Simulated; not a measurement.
# AgRh (P1): phonons with BLYP

Aim: the phonons of AgRh with BLYP.

Everything below comes from runs of the program. Logs are shortened: lines on timing, memory, paths and dates and some standing lists are left out, and cuts for length are marked.

**1. The cell of the first run**

The typed cell holds 2 atoms: a = 2.778 Å, b = 2.778 Å, c = 4.809 Å, α = 90.00°, β = 90.00°, γ = 120.00°.

The cell comes from a database or a generator and needn't be the stable form of this composition.

**2. Phonons, BLYP (atoms moved at random, drawn with an rms of 0.1 Å)**

File input.yaml:

```yaml
crystal:
  lattice:
    - [2.7775881998, 0.0, 0.0]
    - [-1.3887940999, 2.4054619423, 0.0]
    - [0.0, 0.0, 4.808602]
  atoms:
    - { symbol: Ag, position: [-0.043303, -0.024902, 0.509984] }
    - { symbol: Rh, position: [0.648189, 0.31369, -0.012155] }
kpoints:
  mp_grid: { grid: [8, 8, 5] }
scf:
  occupations: { method: methfessel_paxton, width: 0.2 }
hamiltonian:
  xc: blyp
  pseudopotentials: { kind: all_electron, lapw: { basis_error: 0.001 } }
output: {}
phonons:
  method: fd
  supercell: [1, 1, 1]
```

Potentials or basis: all-electron LAPW, scalar-relativistic.

Command:

```console
dft run input.yaml --threads 1 --pin off --max-ram 3072MiB --backend cpu --events-out ev --progress --plain --runs-dir out
```

Output:

```text
Warning: RAYON_NUM_THREADS=1 ignored (pool sized by the plan → 1); use --threads N
LAPW: plane waves up to 8.598 Å⁻¹, error target 1.0e-3 eV per atom; small_component_spin mean_spin; Rh in spheres of 1.345 Å, 27 of its electrons in bands, Dirac shells []; Ag in spheres of 1.347 Å, 29 of its electrons in bands, Dirac shells [] (how accurate: hamiltonian.pseudopotentials.lapw.basis_error, Limitations)
Engine: dft, x86_64-unknown-linux-gnu
Pseudopotentials: kind: all_electron
Pseudopotential: Ag, LAPW, valence charge 29, lapw/all_electron/scalar/gaussian/Ag, Koelling and Harmon's equation, gaussian nucleus
Pseudopotential: Rh, LAPW, valence charge 27, lapw/all_electron/scalar/gaussian/Rh, Koelling and Harmon's equation, gaussian nucleus
Functional definition: BLYP
  parameter beta = 0.0042
  parameter a = 0.04918
  parameter b = 0.132
  parameter c = 0.2533
  parameter d = 0.349
  exchange = b88_x(beta = beta)
  correlation = lyp_c(a = a, b = b, c = c, d = d)
Crystal: 2 atoms, lattice volume = 32.128 Å³
Basis set: ecut = 281.63484249404473 eV, 337 PW (Γ), exchange–correlation at level 2
Bands: 34, of which v1, the nominal top of the filled ones, is band 28 counted from 1 (27 counted from 0)
Symmetry: 1 space group operations
k-points: 162 of 320 (time reversal used)
Non-local potential: Ag, projectors of the file, none
Non-local potential: Rh, projectors of the file, none
Initial density: superposition of atomic densities (chi_scale 0.1, normalization cell, long waves kept (reshape's long-wave potential 0.01 eV rms))
Initial wavefunctions: plane waves of lowest kinetic energy (no species holds an atomic orbital)
Functional: x = b88, c = lyp
iter 1 solved again at ethr=1.34e-3 eV; its pass at ethr=1.00e-1 eV (dr2=7.50e-1 eV) is discarded
SCF iter   1: F=—  HF=-274873.014822 eV  |F-HF|=—  |Δ(HF+E_count)|=         —  Δρ=3.07e-2  dr2=7.50e-1  ethr=1.34e-3  ⟨swp⟩=2.0  Hψ=34529  notcnv=0
preconditioner: auto → Kerker (q_TF=auto, 2.993 Å⁻¹)  [metal: Δε(μ)=0.006 eV  Ē_g=11.385 eV  σ=0.200 eV  W_gap=0.03  n_scr=22 (ndim 8)  ℏωp=29.3 eV  f_vac=0.000  D(μ)=4.16/eV (n_scr^D=66)]
iter 2 solved again at ethr=1.26e-4 eV; its pass at ethr=1.34e-3 eV (dr2=7.04e-2 eV) is discarded
SCF iter   2: F=—  HF=-274872.609597 eV  |F-HF|=—  |Δ(HF+E_count)|=   4.05e-1  S|Δr|=    0.00e0  Δρ=8.59e-3  dr2=7.04e-2  ethr=1.26e-4  ⟨swp⟩=2.0  Hψ=26882  notcnv=0
SCF iter   3: F=—  HF=-274872.520277 eV  |F-HF|=—  |Δ(HF+E_count)|=   8.93e-2  S|Δr|=    0.00e0  Δρ=1.27e-2  dr2=2.27e-1  ethr=1.26e-4  ⟨swp⟩=2.0  Hψ=15670  notcnv=0
SCF iter   4: F=—  HF=-274872.493600 eV  |F-HF|=—  |Δ(HF+E_count)|=   2.67e-2  S|Δr|=    0.00e0  Δρ=8.07e-3  dr2=6.46e-2  ethr=1.26e-4  ⟨swp⟩=2.0  Hψ=14207  notcnv=0
SCF iter   5: F=—  HF=-274872.475763 eV  |F-HF|=—  |Δ(HF+E_count)|=         —  Δρ=4.68e-3  dr2=3.31e-2  ethr=1.15e-4  ⟨swp⟩=2.0  Hψ=14297  notcnv=0
the basis was enlarged: its passes take 217.8 KiB over the memory plan, 1 of 1 planned eigensolver slots
SCF iter   6: F=—  HF=-274872.469539 eV  |F-HF|=—  |Δ(HF+E_count)|=   6.22e-3  S|Δr|=    0.00e0  Δρ=1.41e-3  dr2=8.34e-4  ethr=5.92e-5  ⟨swp⟩=2.0  Hψ=14949  notcnv=0
SCF iter   7: F=—  HF=-274872.468902 eV  |F-HF|=—  |Δ(HF+E_count)|=   6.37e-4  S|Δr|=    0.00e0  Δρ=3.99e-4  dr2=5.77e-5  ethr=1.49e-6  ⟨swp⟩=2.0  Hψ=15817  notcnv=0
SCF iter   8: F=—  HF=-274872.468900 eV  |F-HF|=—  |Δ(HF+E_count)|=   1.30e-6  S|Δr|=    0.00e0  Δρ=1.76e-4  dr2=2.89e-5  ethr=1.03e-7  ⟨swp⟩=2.5  Hψ=15916  notcnv=0
SCF iter   9: F=—  HF=-274872.468893 eV  |F-HF|=—  |Δ(HF+E_count)|=   7.03e-6  S|Δr|=    0.00e0  Δρ=7.95e-5  dr2=6.09e-6  ethr=5.15e-8  ⟨swp⟩=2.0  Hψ=15817  notcnv=0
SCF iter  10: F=—  HF=-274872.468891 eV  |F-HF|=—  |Δ(HF+E_count)|=   2.01e-6  S|Δr|=    0.00e0  Δρ=1.66e-5  dr2=1.36e-7  ethr=1.09e-8  ⟨swp⟩=2.0  Hψ=15815  notcnv=0
SCF iter  11: F=—  HF=-274872.468891 eV  |F-HF|=—  |Δ(HF+E_count)|=   2.26e-8  S|Δr|=    0.00e0  Δρ=9.14e-6  dr2=3.71e-8  ethr=2.42e-10  ⟨swp⟩=2.0  Hψ=15817  notcnv=0
[... 124 lines left out ...]
SCF iter   6: F=—  HF=-274872.460139 eV  |F-HF|=—  |Δ(HF+E_count)|=   2.44e-7  S|Δr|=    0.00e0  Δρ=1.90e-5  dr2=1.19e-7  ethr=1.61e-9  ⟨swp⟩=2.0  Hψ=15816  notcnv=0
SCF iter   7: F=—  HF=-274872.460139 eV  |F-HF|=—  |Δ(HF+E_count)|=   6.64e-9  S|Δr|=    0.00e0  Δρ=1.26e-5  dr2=5.23e-8  ethr=2.12e-10  ⟨swp⟩=2.0  Hψ=15816  notcnv=0
SCF iter   8: F=—  HF=-274872.460139 eV  |F-HF|=—  |Δ(HF+E_count)|=   3.20e-8  S|Δr|=    0.00e0  Δρ=2.20e-6  dr2=1.91e-9  ethr=9.33e-11  ⟨swp⟩=3.0  Hψ=16678  notcnv=0
SCF iter   9: F=-274872.460139 eV  HF=-274872.460139 eV  |F-HF|=5.82e-10  |Δ(HF+E_count)|=  2.33e-10  S|Δr|=    0.00e0  Δρ=7.78e-7  dr2=1.27e-10  ethr=7.65e-12 (applied; sched 3.40e-12)  ⟨swp⟩=2.2  Hψ=15871  notcnv=0
SCF 12 converged in 9 iterations: F = -274872.460139 eV  dr2 = 1.27e-10
iter 1 solved again at ethr=9.88e-7 eV; its pass at ethr=1.00e-1 eV (dr2=5.54e-4 eV) is discarded
SCF iter   1: F=—  HF=-274872.476973 eV  |F-HF|=—  |Δ(HF+E_count)|=         —  Δρ=6.03e-4  dr2=5.55e-4  ethr=9.88e-7  ⟨swp⟩=4.3  Hψ=40686  notcnv=0
SCF iter   2: F=—  HF=-274872.476894 eV  |F-HF|=—  |Δ(HF+E_count)|=   7.89e-5  S|Δr|=    0.00e0  Δρ=3.94e-4  dr2=2.49e-4  ethr=9.88e-7  ⟨swp⟩=2.0  Hψ=15815  notcnv=0
SCF iter   3: F=—  HF=-274872.476860 eV  |F-HF|=—  |Δ(HF+E_count)|=   3.47e-5  S|Δr|=    0.00e0  Δρ=2.48e-4  dr2=7.39e-5  ethr=4.45e-7  ⟨swp⟩=2.0  Hψ=15815  notcnv=0
SCF iter   4: F=—  HF=-274872.476838 eV  |F-HF|=—  |Δ(HF+E_count)|=   2.13e-5  S|Δr|=    0.00e0  Δρ=1.36e-4  dr2=2.43e-5  ethr=1.32e-7  ⟨swp⟩=2.0  Hψ=15815  notcnv=0
iter 5 solved again at ethr=2.29e-9 eV; its pass at ethr=4.33e-8 eV (dr2=1.28e-6 eV) is discarded
SCF iter   5: F=—  HF=-274872.476831 eV  |F-HF|=—  |Δ(HF+E_count)|=   7.21e-6  S|Δr|=    0.00e0  Δρ=3.93e-5  dr2=1.27e-6  ethr=2.29e-9  ⟨swp⟩=2.0  Hψ=27066  notcnv=0
SCF iter   6: F=—  HF=-274872.476831 eV  |F-HF|=—  |Δ(HF+E_count)|=   3.74e-7  S|Δr|=    0.00e0  Δρ=1.83e-5  dr2=1.25e-7  ethr=2.27e-9  ⟨swp⟩=2.0  Hψ=15815  notcnv=0
SCF iter   7: F=—  HF=-274872.476831 eV  |F-HF|=—  |Δ(HF+E_count)|=   8.56e-9  S|Δr|=    0.00e0  Δρ=1.23e-5  dr2=5.02e-8  ethr=2.24e-10  ⟨swp⟩=2.0  Hψ=15815  notcnv=0
SCF iter   8: F=—  HF=-274872.476831 eV  |F-HF|=—  |Δ(HF+E_count)|=   3.07e-8  S|Δr|=    0.00e0  Δρ=2.26e-6  dr2=1.95e-9  ethr=8.97e-11  ⟨swp⟩=3.0  Hψ=16661  notcnv=0
SCF iter   9: F=-274872.476831 eV  HF=-274872.476831 eV  |F-HF|=2.91e-10  |Δ(HF+E_count)|=  4.07e-10  S|Δr|=    0.00e0  Δρ=7.52e-7  dr2=1.18e-10  ethr=7.73e-12 (applied; sched 3.49e-12)  ⟨swp⟩=2.3  Hψ=15893  notcnv=0
SCF 13 converged in 9 iterations: F = -274872.476831 eV  dr2 = 1.18e-10
SCF converged after 14 iterations
Stability not checked: this state was not tested for a lower state beside it, because cold or Methfessel-Paxton smearing, or corrected tetrahedra, fill the levels in a way that the test cannot read (fill_not_monotonic; see scf.lower_state_search)
Free energy (F): -274872.468891 eV
Harris-Foulkes:  -274872.468891 eV  (|F-HF|=5.24e-10)
Internal energy: -274872.455212 eV  (E = F + TS)
E sigma→0 (E₀):  -274872.465471 eV
Entropy (-TS):   -0.013680 eV (-6.840 meV/atom)
Fermi energy:    20.296705 eV
Step filling:    the computed levels leave a gap of 0.0051 eV = 0.0 smearing widths at the electron count; against every level under it full and every level over it empty, smearing changes F+E_penalty+E_count by -4.604 meV and its σ→0 estimate by -1.184 meV
--- Per-component energies (eV) ---
  E_band       = -6377.873376
  E_kinetic    = 286918.002979
  E_xc         = -7877.363742
  E_electrostatic = -553913.094449  (all electrons and nuclei)
  E_smearing   = -0.013680  (= −TS)
  E_closure    = 0.000000  (closes the sum)
  E_atoms      = -274864.812731  (free atoms, spherical and without spin; not in F)
  Σ components = -274872.468891   (vs F -274872.468891, Δ=0.00e0)
  Basis errors (estimates in eV, not in F): energy 2.4e-4 per atom: plane waves 2.1e-4 (1.1e-4 summed), levels above the bands 0.0e0, relativity 5.8e-8, radial functions 3.2e-5, core shells 3.1e-7; eigenvalues (radial functions only) 3.8e-6; not estimated: angular momenta, meshes, grids; target (lapw.basis_error) 1.0e-3; muffin-tin radii Rh 1.345 Å, Ag 1.347 Å
--- Forces (eV/Å), atoms counted from 1 ---
  atom   1  Ag     0.05207803     0.00583956    -0.83444223
  atom   2  Rh    -0.05207802    -0.00583956     0.83444459
  max |Σ_I F_I| component: 2.36e-6 eV/Å
--- Band table (eV; the first three rows and the last of 162) ---
  k-point 0: bands = ["-334.6648", "-334.6647", "-334.6512", "-334.6484", "-334.6475", "-275.6767", "-275.6766", "-275.5815", "-275.5759", "-275.5598", "-71.3203", "-57.5127", "-34.7787", "-34.7057", "-34.6983", "-25.2626", "-25.2585", "-25.2479", "13.1871", "14.5068", "15.9008", "15.9029", "17.0279", "17.0478", "17.0930", "18.5084", "18.5156", "20.3866", "20.4332", "20.6900", "25.5078", "37.0817", "37.6925", "39.0950"]
  k-point 1: bands = ["-334.6648", "-334.6647", "-334.6512", "-334.6484", "-334.6475", "-275.6767", "-275.6766", "-275.5815", "-275.5759", "-275.5598", "-71.3203", "-57.5127", "-34.7783", "-34.7057", "-34.6983", "-25.2626", "-25.2595", "-25.2480", "13.4434", "14.5977", "15.8882", "15.8922", "16.9246", "17.0235", "17.0617", "18.5643", "18.5715", "19.4575", "20.3900", "20.4093", "27.2772", "36.2936", "37.7227", "38.6715"]
  k-point 2: bands = ["-334.6648", "-334.6647", "-334.6512", "-334.6484", "-334.6475", "-275.6767", "-275.6766", "-275.5815", "-275.5759", "-275.5598", "-71.3203", "-57.5128", "-34.7777", "-34.7057", "-34.6983", "-25.2628", "-25.2610", "-25.2480", "13.9095", "14.9874", "15.8689", "15.8770", "16.4458", "17.0012", "17.0023", "18.0636", "18.6522", "18.6757", "20.3637", "20.3909", "30.4496", "34.2827", "37.2648", "37.8704"]
  k-point 161: bands = ["-334.6648", "-334.6647", "-334.6512", "-334.6484", "-334.6475", "-275.6767", "-275.6766", "-275.5815", "-275.5759", "-275.5598", "-71.2997", "-57.4630", "-34.9022", "-34.7537", "-34.7488", "-25.6622", "-25.3486", "-25.2052", "14.2881", "14.6655", "15.6150", "16.4431", "16.7448", "17.9743", "18.4816", "19.7656", "20.1094", "21.4079", "21.9855", "23.0644", "26.9086", "28.3705", "34.4512", "35.0616"]
--- Phonons: 12 displaced members + reference (amplitude 0.01 Å, Σ member SCF iterations 94) ---
  symmetry images taken by strict's conditions (phonons.symmetry_images: auto; settled by no image being taken that strict refuses)
  ASR residual: 6.745e-4 → 0.000e0 eV/Å²; symmetrization residual: 4.852e-5 eV/Å²
  largest component of a force at the reference: 8.3e-1 eV/Å
  ASR residual per site (eV/Å²): 3.34e-4 6.74e-4
  Γ frequencies (cm⁻¹): 0.00 0.00 0.00 60.04 74.18 204.88
  density of states and harmonic sums: on the 25×25×13 q-mesh, interpolated from the force constants of a 1×1×1 supercell (no non-analytic term)
  largest difference from the sums on the solved wave vectors: F 1.20e-13 eV, S 1.41e-16 and C_V 6.69e-17 eV/K
  zero-point energy: 0.021021 eV/cell   skipped modes (ω ≤ 0): 12189, of them read as no rigid motion or as one in doubt: 12186 (3.000e0 modes/cell left out, lowest 0.00 cm⁻¹)   left out of the sums: 5.00e-1 of the cell's modes: C_V's classical limit lies that fraction below 3 k_B per atom; for a crystal, a wire or a layer, F and S can be off by more, and a phonons.interpolated_qmesh denser along its periods is the remedy for the sampling
```

It took 9.5 min on 1 thread of AMD EPYC 9R14 (Zen 4), shared host; peak memory 0.82 GiB.

What came out:

```
Free energy                   : -274872.4689 eV
Largest force                 : 0.836 eV/Å
Band gap on the k mesh        : none (metal or under the smearing width)
Highest phonon frequency at Γ : 205 cm⁻¹
```

Forces on the atoms (eV/Å):
```
Ag   0.052  0.006 -0.834
Rh  -0.052 -0.006  0.834
```

Levels at points of the mesh, in eV from the Fermi level:
```
             k point  band 25  band 26  band 27  band 28  band 29  band 30  band 31  band 32
  (0.00, 0.00, 0.00)    -3.20    -1.79    -1.78     0.09     0.14     0.39     5.21    16.79
 (0.00, -0.50, 0.00)    -2.32    -1.57    -0.13     1.11     1.96     4.00     8.21     9.05
 (-0.50, 0.00, 0.00)    -2.32    -1.47    -0.11     1.11     1.81     4.15     7.98     8.75
(-0.50, -0.50, 0.00)    -2.32    -1.61    -0.12     1.11     2.02     3.94     8.33     9.20
```

Phonon frequencies in cm⁻¹ (negative: imaginary):
| q point | frequencies |
| --- | --- |
| (0.000, 0.000, 0.000) | 0 0 0 60 74 205 |

Caveat: the k mesh is thin for a metal, which can move the energy by tens of meV per atom; a metal's response needs a denser mesh.
